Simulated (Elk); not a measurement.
Two Elk runs on LiPb. Level of theory: DFT, LDA (von Barth-Hedin), all-electron APW+lo, Dirac cores, scalar-relativistic bands in Elk 11.2.3 with local patches.

Command: `OMP_NUM_THREADS=1 elk` The run took about 43 s on 1 thread of a shared machine.

```
tasks
  0
  110
  115
  195

xctype
  5

rgkmax
  7

gmaxvr
  16

lmaxapw
  10

lmaxo
  8

lmaxi
  3

nrmtscf
  2.5

nempty
  12

epspot
  1e-06

epsengy
  0.0001

maxscl
  60

swidth
  0.002

stype
  1

lradstp
  2

mixtype
  3

hmaxvr
  6

nxlo
  2

tforce
  .true.

sppath
  './'

avec
  6.70779904961 0.00000000000 0.00000000000
  0.00000000000 6.70779904961 0.00000000000
  0.00000000000 0.00000000000 6.70779904961

atoms
  2
  'Li.in'
  1
  0.000000000000 0.000000000000 0.000000000000   0.000 0.000 0.000
  'Pb.in'
  1
  0.500000000000 0.500000000000 0.500000000000   0.000 0.000 0.000

ngridk
  8 8 8
```

Muffin-tin radii in the species files: Pb 2.24, Li 1.44 bohr.

This run converged; total energy -20926.1678 Ha, charge error 0.0164 e; sphere charges Li1 2.00, Pb2 78.91 e; gap none; 13 SCF iterations.

A second input differs as follows:

```diff
@@ -36,5 +36,5 @@
 
 maxscl
-  60
+  80
 
 swidth
@@ -74,5 +74,5 @@
   'Pb.in'
   1
-  0.500000000000 0.500000000000 0.500000000000   0.000 0.000 0.000
+  0.100000000000 0.100000000000 0.100000000000   0.000 0.000 0.000
 
 ngridk
```

Question: What is wrong with it, and what happens?

Answer: The fault: two atoms far too close. The run cut off at the time limit.
